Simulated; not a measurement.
## How far is PAW off for CaSn3?

```
Ca Sn
1.0
     4.74167    0.00000    0.00000
     0.00000    4.74167    0.00000
     0.00000    0.00000    4.74167
Ca Sn
1 3
Direct
  0.00000 0.00000 0.00000
  0.00000 0.50000 0.50000
  0.50000 0.50000 0.00000
  0.50000 0.00000 0.50000
```

Atoms are numbered in the order listed.

Structure from Materials Project entry mp-11290 (possibly hypothetical), not relaxed further.

No spin–orbit coupling, which matters for the heavy atoms here.

Levels of theory: DFT, PBEsol, PAW with the program's default frozen-core files, scalar-relativistic; DFT, PBEsol, all-electron LAPW, scalar-relativistic.

For PAW: a Γ-centred 8×8×8 k mesh, Fermi–Dirac smearing of 0.05 eV, cutoff 420 eV, no spin polarisation; the PAW files were made with PBE, and the program remakes their frozen cores for this functional. LAPW targets a basis error of 0.5 meV/atom. The runs share mesh, smearing and spin set-up. Plane-wave (PAW) pressures include the program's estimate of the Pulay term.

Stress and pressure are positive in compression.

Levels count from the Fermi level.

PAW results:

| quantity | PAW |
| --- | --- |
| pressure (GPa) | -1.58 |
| highest filled level at Γ (eV) | -2.783 |
| lowest empty level at Γ (eV) | 1.673 |
| highest filled level at R (eV) | -3.391 |
| lowest empty level at R (eV) | 1.196 |
| highest filled level at M (eV) | -0.596 |
| lowest empty level at M (eV) | 0.143 |

Question: What does all-electron LAPW give for the same quantities?

Answer: 
| quantity | LAPW |
| --- | --- |
| pressure (GPa) | -1.58 |
| highest filled level at Γ (eV) | -2.783 |
| lowest empty level at Γ (eV) | 1.674 |
| highest filled level at R (eV) | -3.391 |
| lowest empty level at R (eV) | 1.196 |
| highest filled level at M (eV) | -0.595 |
| lowest empty level at M (eV) | 0.144 |

Of two timed runs behind this (inputs of 4 atoms), the shorter took 27 s of wall time and the longer 92 s, on one thread of Arm Neoverse V1. Launch command: `dft run input.yaml --threads 1 --pin off --max-ram 4096MiB --backend cpu --events-out ev --progress --plain --runs-dir out`. The hosts were shared, and the program was a development build.
